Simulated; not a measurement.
# C: a jump into a vacancy on the C sites, part 2 of 3

The task, for C: find the energy that an atom of C needs to jump into a neighbouring vacancy.

DFT PBE, scalar-relativistic, plane waves, PAW. The steps go on from the part before.

**4. The atom set half-way, relaxed in that symmetry**

input.yaml reads:

```yaml
crystal:
  lattice:
    - [-3.571475064, -3.571475064, 0.0]
    - [0.0, -3.571475064, 3.571475064]
    - [-3.571475064, 0.0, 3.571475064]
  atoms:
    - { symbol: C, position: [0.25, 0.25, 0.25] }
    - { symbol: C, position: [0.75, 0.75, 0.25] }
    - { symbol: C, position: [0.25, 0.75, 0.25] }
    - { symbol: C, position: [0.75, 0.25, 0.75] }
    - { symbol: C, position: [0.25, 0.25, 0.75] }
    - { symbol: C, position: [0.75, 0.75, 0.75] }
    - { symbol: C, position: [0.25, 0.75, 0.75] }
    - { symbol: C, position: [0.5625, 0.3125, 0.3125] }
    - { symbol: C, position: [0.875, 0.375, 0.375] }
    - { symbol: C, position: [0.375, 0.875, 0.375] }
    - { symbol: C, position: [0.875, 0.875, 0.375] }
    - { symbol: C, position: [0.375, 0.375, 0.875] }
    - { symbol: C, position: [0.875, 0.375, 0.875] }
    - { symbol: C, position: [0.375, 0.875, 0.875] }
    - { symbol: C, position: [0.875, 0.875, 0.875] }
basis:
  ecutwfc: 420
kpoints:
  mp_grid: { grid: [4, 4, 4] }
hamiltonian:
  xc: pbe
scf:
  occupations: { method: gaussian, width: 0.05 }
output:
  forces: true
  stress: true
  eigenvalues: true
  write_density: true
  write_potential: true
  elf: true
  volumetric_format: npy
relax:
  adjacent_minimum: "off"
  f_tol: 0.02
  max_steps: 60
  escape_saddle: false
```

Command:

```sh
dft run input.yaml --threads 4 --pin off --max-ram 9216MiB --backend cpu --events-out ev --progress --plain --runs-dir out
```

The program printed:

```text
Warning: output.stress: scf.convergence.dr2_threshold = 1e-7 eV (the SCF's general default) is looser than the 1.5e-9 eV advised for a printed stress (1e-10 eV for each atom of the cell: 15). What an SCF threshold leaves in a stress goes as its square root, and in the free energy as the threshold itself, and one threshold admits the most on a small cell: of the crystals measured, under no hybrid functional and no lock of the moments, on runs that ended without the residual-converged pass, on stresses that held no estimate of that error, the worst erred by over 100 MPa in a component at 1e-7 eV an atom and by under 5 at 1e-10. Every solve of this run answers to scf.convergence.dr2_threshold, and the tensor of one is reported: a single SCF on the reported geometry and on this run's grids (its basis.xc_grid and basis.ecutrho_ratio typed), with scf.convergence.dr2_threshold at 1.5e-9 eV or tighter, prints it and tightens no other solve. Else set scf.convergence.dr2_threshold to 1.5e-9 eV or tighter. The threshold is an SCF's pass mark: one that does not reach it within its budget of iterations ends unconverged, or closes short of it on a stop that the run arms, and scf.convergence.dr2_threshold's page says what that costs each kind of run
Warning: RAYON_NUM_THREADS=4 ignored (pool sized by the plan → 4); use --threads N
Engine: dft, x86_64-unknown-linux-gnu
Pseudopotentials: kind: paw
Pseudopotential: C, paw, valence charge 4, recommended cutoff 420 eV (normal), C.paw
Functional definition: PBE
  parameter kappa = 0.804
  parameter beta = 0.06672455060314922
  exchange = pbe_x(kappa = kappa, mu = beta*pi^2/3)
  correlation = pbe_c(beta = beta)
Crystal: 15 atoms, lattice volume = 91.111 Å³
Basis set: ecut = 420 eV, 1807 PW (Γ), exchange–correlation on 72×72×72 points (8 copies of the dense FFT grid, shifted against one another)
Bands: 45, of which v1, the nominal top of the filled ones, is band 30 counted from 1 (29 counted from 0)
Symmetry: 12 space group operations
Space group: R-3m (ITA 166), of the structure as read, at distance tolerance 4.5e-5 Å
k-points: 13 of 64
Non-local potential: C, projectors of the file, l = 0: 2, l = 1: 2, l = 2: 1
PAW form: soft (Blöchl's): semilocal exchange-correlation on the pseudo side does not see the compensation charge
PAW one-centre angular grid: C, 110 points (default); XC on 64 Gauss nodes
Initial density: superposition of atomic densities (neutral atoms: chi_scale 0, normalization atom), corrected by the library's trained network
Initial wavefunctions: pseudopotential atomic-orbital guess
Functional: x = pbe(κ = 0.804, μ = 0.2195149727645171), c = pbe(β = 0.06672455060314922)
SCF iter   1: F=—  HF=-3752.882524 eV  |F-HF|=—  |Δ(HF+E_count)|=         —  Δρ=7.13e-3  dr2=6.46e-2  ethr=1.77e-3  ⟨swp⟩=6.0  Hψ=2501  notcnv=0  defer=43
preconditioner: auto → Resta (q_TF=auto, 2.545 Å⁻¹)  ε∞=4.8  [insulator: Δε(μ)=0.086 eV  Ē_g=15.432 eV  σ=0.050 eV  W_gap=0.75  n_scr=26 (ndim 8)  ℏωp=30.1 eV  f_vac=0.000  D(μ)=1.19/eV (n_scr^D=8)  ε∞_Penn≈4.8]
SCF iter   2: F=—  HF=-3752.873572 eV  |F-HF|=—  |Δ(HF+E_count)|=   8.95e-3  Δρ=4.08e-3  dr2=2.15e-2  ethr=1.08e-4  ⟨swp⟩=1.2  Hψ=694  notcnv=0  defer=70
SCF iter   3: F=—  HF=-3752.869024 eV  |F-HF|=—  |Δ(HF+E_count)|=   4.55e-3  Δρ=4.03e-4  dr2=1.81e-4  ethr=3.58e-5  ⟨swp⟩=2.1  Hψ=779  notcnv=0  defer=70
SCF iter   4: F=—  HF=-3752.869008 eV  |F-HF|=—  |Δ(HF+E_count)|=   1.51e-5  Δρ=1.24e-4  dr2=1.14e-5  ethr=3.01e-7  ⟨swp⟩=2.0  Hψ=843  notcnv=0  defer=80
iter 5 did not close the SCF: its close was put off for the readings that it lacked (scf_convergence_deferred on its scf_iter line)
SCF iter   5: F=-3752.869009 eV  HF=-3752.869009 eV  |F-HF|=7.27e-9  |Δ(HF+E_count)|=   4.49e-7  Δρ=1.78e-5  dr2=2.85e-7  ethr=1.90e-8  ⟨swp⟩=2.4  Hψ=808  notcnv=0  defer=80
SCF iter   6: F=-3752.869009 eV  HF=-3752.869009 eV  |F-HF|=3.32e-9  |Δ(HF+E_count)|=   5.97e-8  Δρ=3.27e-6  dr2=8.27e-9  ethr=4.74e-10  ⟨swp⟩=14.9  Hψ=4292  notcnv=0
SCF 1 converged in 6 iterations: F = -3752.869009 eV  dr2 = 8.27e-9
relax step   1: F+E_penalty+E_count = -3752.86900890 eV  Δ(F+E_penalty+E_count) = +0.000e0 eV  max|allowed force component| = 2.823e0 eV/Å  Δτ_max = 0.0000 Å  (6 SCF iters, dr2 threshold 1.00e-5 eV, accepted)
Initial density: handed on by an earlier stage of this run
Initial wavefunctions: those handed on with the density
iter 1 solved again at ethr=1.36e-4 eV; its pass at ethr=3.10e-3 eV (dr2=8.14e-2 eV) is discarded
SCF iter   1: F=—  HF=-3753.631361 eV  |F-HF|=—  |Δ(HF+E_count)|=         —  Δρ=1.14e-2  dr2=8.13e-2  ethr=1.36e-4  ⟨swp⟩=1.7  Hψ=2203  notcnv=0  defer=115
preconditioner: auto → Resta (q_TF=auto, 2.545 Å⁻¹)  ε∞=4.8  [insulator: Δε(μ)=0.052 eV  Ē_g=15.535 eV  σ=0.050 eV  W_gap=0.50  n_scr=26 (ndim 8)  ℏωp=30.1 eV  f_vac=0.000  D(μ)=1.81/eV (n_scr^D=14)  ε∞_Penn≈4.8]
SCF iter   2: F=—  HF=-3753.618806 eV  |F-HF|=—  |Δ(HF+E_count)|=   1.26e-2  Δρ=5.89e-3  dr2=2.30e-2  ethr=1.36e-4  ⟨swp⟩=2.7  Hψ=717  notcnv=0  defer=115
preconditioner: auto → Kerker (q_TF=auto, 2.545 Å⁻¹)  [metal: Δε(μ)=0.050 eV  Ē_g=15.540 eV  σ=0.050 eV  W_gap=0.49  n_scr=26 (ndim 8)  ℏωp=30.1 eV  f_vac=0.000  D(μ)=1.81/eV (n_scr^D=14)]
SCF iter   3: F=—  HF=-3753.614246 eV  |F-HF|=—  |Δ(HF+E_count)|=   4.56e-3  Δρ=7.31e-4  dr2=9.96e-4  ethr=3.83e-5  ⟨swp⟩=2.2  Hψ=827  notcnv=0  defer=115
SCF iter   4: F=—  HF=-3753.613996 eV  |F-HF|=—  |Δ(HF+E_count)|=   2.50e-4  Δρ=1.86e-4  dr2=6.83e-5  ethr=1.66e-6  ⟨swp⟩=2.3  Hψ=840  notcnv=0  defer=115
iter 5 did not close the SCF: its close was put off for the readings that it lacked (scf_convergence_deferred on its scf_iter line)
SCF iter   5: F=-3753.613981 eV  HF=-3753.613982 eV  |F-HF|=3.70e-7  |Δ(HF+E_count)|=   1.48e-5  Δρ=3.89e-5  dr2=1.41e-6  ethr=1.14e-7  ⟨swp⟩=2.0  Hψ=795  notcnv=0  defer=115
SCF iter   6: F=-3753.613982 eV  HF=-3753.613982 eV  |F-HF|=6.26e-9  |Δ(HF+E_count)|=   1.39e-7  Δρ=7.88e-6  dr2=6.22e-8  ethr=2.35e-9  ⟨swp⟩=15.4  Hψ=4720  notcnv=0
SCF 2 converged in 6 iterations: F = -3753.613982 eV  dr2 = 6.22e-8
relax step   2: F+E_penalty+E_count = -3753.61398173 eV  Δ(F+E_penalty+E_count) = -7.450e-1 eV  max|allowed force component| = 7.361e-1 eV/Å  Δτ_max = 0.0704 Å  (6 SCF iters, dr2 threshold 1.00e-4 eV, accepted)
SCF iter   1: F=—  HF=-3753.679196 eV  |F-HF|=—  |Δ(HF+E_count)|=         —  Δρ=4.12e-3  dr2=1.35e-2  ethr=7.24e-5  ⟨swp⟩=3.0  Hψ=1344  notcnv=0  defer=115
preconditioner: auto → Resta (q_TF=auto, 2.545 Å⁻¹)  ε∞=4.8  [insulator: Δε(μ)=0.176 eV  Ē_g=15.551 eV  σ=0.050 eV  W_gap=0.61  n_scr=26 (ndim 8)  ℏωp=30.1 eV  f_vac=0.000  D(μ)=2.17/eV (n_scr^D=14)  ε∞_Penn≈4.8]
SCF iter   2: F=—  HF=-3753.676643 eV  |F-HF|=—  |Δ(HF+E_count)|=   2.55e-3  Δρ=2.02e-3  dr2=2.98e-3  ethr=2.25e-5  ⟨swp⟩=1.0  Hψ=689  notcnv=0  defer=115
SCF iter   3: F=—  HF=-3753.675935 eV  |F-HF|=—  |Δ(HF+E_count)|=   7.08e-4  Δρ=2.10e-4  dr2=3.23e-5  ethr=4.97e-6  ⟨swp⟩=2.0  Hψ=730  notcnv=0  defer=115
iter 4 did not close the SCF: its close was put off for the readings that it lacked (scf_convergence_deferred on its scf_iter line)
SCF iter   4: F=-3753.675934 eV  HF=-3753.675934 eV  |F-HF|=2.16e-7  |Δ(HF+E_count)|=   7.35e-7  Δρ=4.41e-5  dr2=1.46e-6  ethr=5.38e-8  ⟨swp⟩=2.0  Hψ=810  notcnv=0  defer=115
iter 5 did not close the SCF: its close was put off for the readings that it lacked (scf_convergence_deferred on its scf_iter line)
SCF iter   5: F=-3753.675935 eV  HF=-3753.675934 eV  |F-HF|=4.38e-9  |Δ(HF+E_count)|=   1.55e-7  Δρ=8.38e-6  dr2=5.28e-8  ethr=2.43e-9  ⟨swp⟩=2.0  Hψ=847  notcnv=0  defer=115
SCF iter   6: F=-3753.675935 eV  HF=-3753.675935 eV  |F-HF|=1.43e-10  |Δ(HF+E_count)|=   2.01e-8  Δρ=1.38e-6  dr2=1.59e-9  ethr=8.80e-11  ⟨swp⟩=13.4  Hψ=4167  notcnv=0
SCF 3 converged in 6 iterations: F = -3753.675935 eV  dr2 = 1.59e-9
relax step   3: F+E_penalty+E_count = -3753.67593452 eV  Δ(F+E_penalty+E_count) = -6.195e-2 eV  max|allowed force component| = 2.335e-1 eV/Å  Δτ_max = 0.0139 Å  (6 SCF iters, dr2 threshold 3.39e-5 eV, accepted)
SCF iter   1: F=—  HF=-3753.697471 eV  |F-HF|=—  |Δ(HF+E_count)|=         —  Δρ=4.00e-3  dr2=1.76e-2  ethr=1.25e-4  ⟨swp⟩=2.7  Hψ=1253  notcnv=0  defer=115
preconditioner: auto → Resta (q_TF=auto, 2.545 Å⁻¹)  ε∞=4.8  [insulator: Δε(μ)=0.234 eV  Ē_g=15.552 eV  σ=0.050 eV  W_gap=0.73  n_scr=26 (ndim 8)  ℏωp=30.1 eV  f_vac=0.000  D(μ)=2.23/eV (n_scr^D=14)  ε∞_Penn≈4.8]
SCF iter   2: F=—  HF=-3753.694132 eV  |F-HF|=—  |Δ(HF+E_count)|=   3.34e-3  Δρ=1.87e-3  dr2=3.44e-3  ethr=2.94e-5  ⟨swp⟩=1.0  Hψ=689  notcnv=0  defer=115
SCF iter   3: F=—  HF=-3753.693275 eV  |F-HF|=—  |Δ(HF+E_count)|=   8.58e-4  Δρ=2.52e-4  dr2=4.90e-5  ethr=5.74e-6  ⟨swp⟩=2.0  Hψ=733  notcnv=0  defer=115
iter 4 did not close the SCF: its close was put off for the readings that it lacked (scf_convergence_deferred on its scf_iter line)
SCF iter   4: F=-3753.693268 eV  HF=-3753.693270 eV  |F-HF|=1.29e-6  |Δ(HF+E_count)|=   5.22e-6  Δρ=5.10e-5  dr2=3.08e-6  ethr=8.16e-8  ⟨swp⟩=2.2  Hψ=812  notcnv=0  defer=115
iter 5 did not close the SCF: its close was put off for the readings that it lacked (scf_convergence_deferred on its scf_iter line)
SCF iter   5: F=-3753.693269 eV  HF=-3753.693269 eV  |F-HF|=1.51e-8  |Δ(HF+E_count)|=   1.14e-7  Δρ=9.38e-6  dr2=8.52e-8  ethr=5.14e-9  ⟨swp⟩=2.0  Hψ=816  notcnv=0  defer=115
SCF iter   6: F=-3753.693269 eV  HF=-3753.693269 eV  |F-HF|=1.55e-10  |Δ(HF+E_count)|=   1.95e-8  Δρ=1.34e-6  dr2=1.17e-9  ethr=1.42e-10  ⟨swp⟩=13.2  Hψ=4091  notcnv=0
SCF 4 converged in 6 iterations: F = -3753.693269 eV  dr2 = 1.17e-9
relax step   4: F+E_penalty+E_count = -3753.69326942 eV  Δ(F+E_penalty+E_count) = -1.733e-2 eV  max|allowed force component| = 6.484e-2 eV/Å  Δτ_max = 0.0105 Å  (6 SCF iters, dr2 threshold 3.71e-6 eV, accepted)
SCF iter   1: F=—  HF=-3753.694043 eV  |F-HF|=—  |Δ(HF+E_count)|=         —  Δρ=6.21e-4  dr2=2.57e-4  ethr=1.16e-5  ⟨swp⟩=2.7  Hψ=1177  notcnv=0  defer=61
preconditioner: auto → Resta (q_TF=auto, 2.545 Å⁻¹)  ε∞=4.8  [insulator: Δε(μ)=0.229 eV  Ē_g=15.549 eV  σ=0.050 eV  W_gap=0.74  n_scr=26 (ndim 8)  ℏωp=30.1 eV  f_vac=0.000  D(μ)=2.24/eV (n_scr^D=14)  ε∞_Penn≈4.8]
SCF iter   2: F=—  HF=-3753.693978 eV  |F-HF|=—  |Δ(HF+E_count)|=   6.53e-5  Δρ=3.15e-4  dr2=6.26e-5  ethr=4.28e-7  ⟨swp⟩=1.4  Hψ=772  notcnv=0  defer=64
SCF iter   3: F=—  HF=-3753.693959 eV  |F-HF|=—  |Δ(HF+E_count)|=   1.81e-5  Δρ=1.82e-5  dr2=2.43e-7  ethr=1.04e-7  ⟨swp⟩=2.0  Hψ=788  notcnv=0  defer=64
iter 4 did not close the SCF: its close was put off for the readings that it lacked (scf_convergence_deferred on its scf_iter line)
SCF iter   4: F=-3753.693959 eV  HF=-3753.693959 eV  |F-HF|=8.96e-9  |Δ(HF+E_count)|=   2.00e-9  Δρ=5.42e-6  dr2=2.71e-8  ethr=4.05e-10  ⟨swp⟩=2.0  Hψ=853  notcnv=0  defer=64
iter 5 did not close the SCF: its close was put off for the readings that it lacked (scf_convergence_deferred on its scf_iter line)
SCF iter   5: F=-3753.693959 eV  HF=-3753.693959 eV  |F-HF|=1.71e-10  |Δ(HF+E_count)|=   3.35e-9  Δρ=8.07e-7  dr2=7.88e-10  ethr=4.52e-11  ⟨swp⟩=2.4  Hψ=829  notcnv=0  defer=64
SCF iter   6: F=-3753.693959 eV  HF=-3753.693959 eV  |F-HF|=9.09e-13  |Δ(HF+E_count)|=  8.00e-11  Δρ=1.60e-7  dr2=1.98e-11  ethr=1.31e-12  ⟨swp⟩=10.5  Hψ=3428  notcnv=0
SCF 5 converged in 6 iterations: F = -3753.693959 eV  dr2 = 1.98e-11
relax step   5: F+E_penalty+E_count = -3753.69395940 eV  Δ(F+E_penalty+E_count) = -6.900e-4 eV  max|allowed force component| = 2.232e-3 eV/Å  Δτ_max = 0.0021 Å  (6 SCF iters, accepted)
SCF converged after 6 iterations
Free energy (F): -3753.693959 eV
Harris-Foulkes:  -3753.693959 eV  (|F-HF|=9.09e-13)
Internal energy: -3753.691155 eV  (E = F + TS)
E sigma→0 (E₀):  -3753.692557 eV
Entropy (-TS):   -0.002804 eV (-0.187 meV/atom)
Fermi energy:    12.702982 eV
--- Per-component energies (eV) ---
  E_band       = 208.669090
  E_kinetic    = 1354.095184
  E_local      = -1010.951893  (includes V_loc(G=0)·N_el)
  E_nonlocal   = 401.110214
  E_hartree    = 228.421596
  E_xc         = -722.539638
  E_vxc        = -896.298062  (∫ρ·V_xc dr)
  E_paw        = -1485.334336  (= ΣΔE_a)
  E_vpaw       = -96.129698  (= ΣTr[D̂ρ^β])
  E_aug_tail   = 0.000114  (compensation charges beyond the density's cutoff)
  E_ewald      = -2518.492395
  E_smearing   = -0.002804  (= −TS)
  E_closure    = -0.000000  (closes the sum)
  Σ components = -3753.693959   (vs F -3753.693959, Δ=0.00e0)
--- Forces (eV/Å), atoms counted from 1 ---
  atom   1  C     -0.00191290    -0.00191290     0.00170604
  atom   2  C     -0.00223208     0.00139151     0.00139151
  atom   3  C     -0.00191290     0.00170604    -0.00191290
  atom   4  C      0.00139151    -0.00223208     0.00139151
  atom   5  C      0.00170604    -0.00191290    -0.00191290
  atom   6  C      0.00139151     0.00139151    -0.00223208
  atom   7  C     -0.00164559    -0.00164559    -0.00164559
  atom   8  C     -0.00000000     0.00000000     0.00000000
  atom   9  C      0.00191290     0.00191290    -0.00170604
  atom  10  C      0.00223208    -0.00139151    -0.00139151
  atom  11  C      0.00191290    -0.00170604     0.00191290
  atom  12  C     -0.00139151     0.00223208    -0.00139151
  atom  13  C     -0.00170604     0.00191290     0.00191290
  atom  14  C     -0.00139151    -0.00139151     0.00223208
  atom  15  C      0.00164559     0.00164559     0.00164559
  max |Σ_I F_I| component: 9.11e-18 eV/Å
--- Stress (GPa, compression-positive) ---
       -5.821550     -19.676815     -19.676815
      -19.676815      -5.821550     -19.676815
      -19.676815     -19.676815      -5.821550
  P = ⅓ Tr σ = -5.8215 GPa (-58.215 kbar)
--- Band table (eV; the first three rows and the last of 13) ---
  k-point 0: bands = ["-8.8453", "-3.5334", "-3.5334", "-3.5066", "-2.3110", "-1.3315", "-1.1209", "-1.1209", "-1.0205", "-0.1014", "-0.1014", "0.1022", "0.1022", "1.8954", "4.4069", "5.7720", "6.0895", "6.0895", "6.4273", "6.8517", "6.8517", "8.8284", "8.8284", "9.2374", "10.5082", "10.5082", "10.9210", "11.1021", "11.1021", "15.4769", "15.5134", "15.7184", "15.7184", "16.0955", "16.0955", "17.8138", "17.8138", "17.9771", "17.9771", "18.1290", "19.1071", "19.3014", "19.3014", "19.3102", "20.6091"]
  k-point 1: bands = ["-8.4435", "-5.2144", "-3.5017", "-3.4947", "-2.9933", "-2.1519", "-1.2900", "-1.0868", "-0.1505", "0.2834", "0.5702", "1.4459", "1.8800", "3.1270", "4.8628", "4.9788", "5.3607", "6.1637", "6.4457", "6.6062", "6.7979", "7.7454", "8.3631", "8.7331", "8.9323", "9.9650", "10.0638", "10.6427", "10.7850", "12.9082", "15.6054", "15.7200", "15.8745", "16.0993", "17.5112", "18.3871", "18.5223", "18.6564", "19.0952", "19.3617", "19.4831", "19.7672", "20.2900", "20.3477", "20.6463"]
  k-point 2: bands = ["-7.5470", "-6.7974", "-3.6100", "-3.2773", "-3.1956", "-3.0456", "-1.4886", "-1.4205", "1.1000", "1.4309", "1.7246", "2.3352", "2.5155", "3.6699", "5.2368", "5.2394", "5.3144", "5.3244", "6.0965", "6.6141", "7.0519", "7.1120", "7.2842", "7.9287", "8.3181", "9.1756", "9.6356", "9.9748", "10.3020", "10.5323", "15.3781", "15.8522", "16.0947", "16.3855", "17.9041", "18.2594", "18.3043", "19.5317", "19.7891", "19.9120", "20.2432", "20.5191", "20.7854", "21.7111", "22.5011"]
  k-point 12: bands = ["-7.2197", "-7.1745", "-3.4643", "-3.4643", "-3.2271", "-2.7615", "-2.7615", "0.6542", "1.0055", "1.5930", "1.5930", "2.4875", "2.4875", "3.3770", "5.1231", "5.1231", "5.2762", "5.2762", "5.3834", "5.3906", "7.1207", "7.2460", "7.9473", "8.1763", "8.1763", "8.4041", "8.4041", "11.2336", "12.4238", "12.4238", "12.6756", "12.6756", "17.9874", "18.5859", "18.5859", "18.8717", "18.8717", "19.1089", "19.3424", "19.3424", "19.5606", "21.9376", "21.9376", "22.5985", "23.1142"]
--- Relaxed structure (5 steps of the walk, 5 accepted, 0 SCFs on fresh bases) ---
  F+E_penalty+E_count = -3753.69395940 eV   max|allowed force component| = 2.232e-3 eV/Å
  atoms:
    - { symbol: C, position: [0.24530442202365896, 0.24177435764769575, 0.24177435764769575] }
    - { symbol: C, position: [0.7500011760564674, 0.7498150919094377, 0.2503686401246574] }
    - { symbol: C, position: [0.24530442202365899, 0.7711468626809496, 0.24177435764769573] }
    - { symbol: C, position: [0.7500011760564674, 0.2503686401246574, 0.7498150919094377] }
    - { symbol: C, position: [0.24530442202365899, 0.24177435764769573, 0.7711468626809496] }
    - { symbol: C, position: [0.7500011760564673, 0.7498150919094377, 0.7498150919094377] }
    - { symbol: C, position: [0.2487875246491571, 0.750404158450281, 0.750404158450281] }
    - { symbol: C, position: [0.5624999999999999, 0.3125, 0.3125] }
    - { symbol: C, position: [0.8796955779763407, 0.38322564235230433, 0.38322564235230433] }
    - { symbol: C, position: [0.37499882394353257, 0.8751849080905623, 0.3746313598753425] }
    - { symbol: C, position: [0.8796955779763407, 0.8538531373190505, 0.3832256423523044] }
    - { symbol: C, position: [0.37499882394353257, 0.3746313598753425, 0.8751849080905623] }
    - { symbol: C, position: [0.8796955779763407, 0.3832256423523044, 0.8538531373190505] }
    - { symbol: C, position: [0.3749988239435327, 0.8751849080905623, 0.8751849080905623] }
    - { symbol: C, position: [0.876212475350843, 0.8745958415497189, 0.8745958415497189] }
```

It took 4.9 s on 4 threads of Intel Xeon Platinum 8488C (Sapphire Rapids), shared host; peak memory 0.5 GiB.

Step by step:

```csv
step,energy from step 1 (eV/cell),largest force component (eV/Å)
1,0.0000,2.8229
2,-0.7450,0.7361
3,-0.8069,0.2335
4,-0.8243,0.0648
5,-0.8250,0.0022
```

Step 1 is the start.

Density in a lattice plane of the grid's cell (edges 5.05 and 5.05 Å, at 0.750 of the third edge), which holds C.

Ten even steps from '0' (0.14 e/Å³) to '9' (1.81 e/Å³):
```
432222345665432112345665
554444455666554444455666
667777776655566777776655
456899998644456899998654
224689998642224689998642
111357998631111358998631
000125798631000125898631
000012467531000012578631
100001346542100001357642
210001235653210001246764
432212345665432222346776
654444455666554444566776
667777776655566777887766
456899998644456899998654
234689998642224689998643
111357998631111357998632
000125798631000125798631
000012467631000012467631
100001346542100001346542
210001235653210001235653
```
Columns run along the first of these edges and rows up along the second, over one cell in 24 and 20 even steps from the bottom left corner. Atoms in the plane (fractional): C at (0.75, 0.25), C at (0.25, 0.24), C at (0.75, 0.75), C at (0.25, 0.75).

ELF in the same plane.

Ten even steps from ' ' (0.05) to '@' (0.90):
```
##**++====++**##****++******++====++**##****++**
%%@@%%##****%%%%%%**++**%%%%%%##****%%%%%%**++**
%%@@@@%%**++##@@@@@@##**%%@@@@%%**++##@@@@@@##**
##%%@@%%++..::**%%@@%%**##%%@@%%++::::**%%@@%%**
++**####++..  ::++####**++**##%%++..  ::++%%##**
::::==++++==::::==****==::::==++++==::::==****==
..  ..::==**########++--..  ..::==**######**++--
..      ::++%%@@@@@@##==..      ::++%%@@@@@@##==
::      ..--**%%@@@@%%++::      ..--**%%@@@@%%++
++--......--++**##%%##**++--......--++**##%%##**
****++====++**##****++**##**++====++**##**++++++
##@@%%##****%%%%%%**++**%%@@%%##****%%%%%%**==++
##@@@@@@##++##@@@@%%##**%%@@@@%%**++##@@@@%%**++
**%%@@@@**::--**@@@@%%****%%@@%%++::::**%%@@%%**
++**##%%**::  ::++%%##++==**##%%++..  ..++####**
::::==****==::::==****==::::==++++==::::==++**==
..  ..::++**########++--..  ..::==**######**++--
..      ::++%%@@@@@@##==..      ::++%%@@@@@@##==
::      ..--**%%@@@@%%++::      ..--**%%@@@@%%**
++--......--++**##%%##**==::......--++**##%%##**
```
Columns run along the first of these edges and rows up along the second, over one cell in 24 and 20 even steps from the bottom left corner. Atoms in the plane (fractional): C at (0.75, 0.25), C at (0.25, 0.24), C at (0.75, 0.75), C at (0.25, 0.75).

Both are smooth fields of the valence electrons: close to the nuclei they are not physical.

Maxima of ELF outside the ion cores: 0.95 on the C–C line, 0.7 Å from C; 0.81 in the shell around C, 0.6 Å from C.

[end of part 2 of 3]
